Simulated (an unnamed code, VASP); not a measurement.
## Ta2H in VASP and in the unnamed code

```xyz
3
Lattice="1.7089 -2.3556 0.0000 1.7089 2.3556 0.0000 0.0000 0.0000 4.7266" Properties=species:S:1:pos:R:3 pbc="T T T"
Ta    0.8545   -1.1778    3.4761
Ta    0.8545    1.1778    1.2505
H     0.0000    0.0000    0.0000
```

Change from the starting cell: volume scaled by 0.98.

Alike in both runs: task single point; functional PBE; k mesh 10 × 10 × 6; occupations fermi-dirac, width 0.05 eV; no spin polarisation.

|  | VASP | unnamed code |
| --- | --- | --- |
| version | VASP 6.6.1 | unnamed code |
| potentials or method | VASP PAW PBE potentials, release 64 (Ta_pv, H) | unnamed-code PAW |
| plane-wave cutoff (eV) | 520 | 420 |
| valence electrons in the cell | 23 | 27 |

The unnamed code gave:

| Property | Result |
| --- | --- |
| gap on the k mesh at the Fermi level (eV) | none |
| pressure (GPa) | 6.7 |
| largest component of the traceless stress (GPa) | 1.48 |
| rms of the force components (eV/Å) | 0.022 |

Estimate VASP's values.

gap on the k mesh at the Fermi level (eV): none; pressure (GPa): 6.8; largest component of the traceless stress (GPa): 1.51; rms of the force components (eV/Å): 0.015.

Atom by atom the forces differ by 0.008 eV/Å (rms over components). A gap of «none» marks a metal or a gap that the smearing closes. The two sets of potentials don't hold the same shells in valence.

The runs have no spin-orbit coupling, so splittings on Ta are missing.

How long it took:

|  | VASP | unnamed code |
| --- | --- | --- |
| wall time | not given | 3.1 s |
| run on | 1 core | 2 threads |
| processor | Intel Xeon Platinum 8488C (Sapphire Rapids) | Intel Xeon at 2.7 GHz |
| launch command | `mpirun -np 1 vasp_std > vasp.out` | `dft run input.yaml --threads 2 --pin off --max-ram 5120MiB --backend cpu --events-out ev --progress --plain --runs-dir out` |

Each run was timed once on a host shared with other jobs, which can slow it. A run may also have computed things that aren't shown. The unnamed code was a development build.
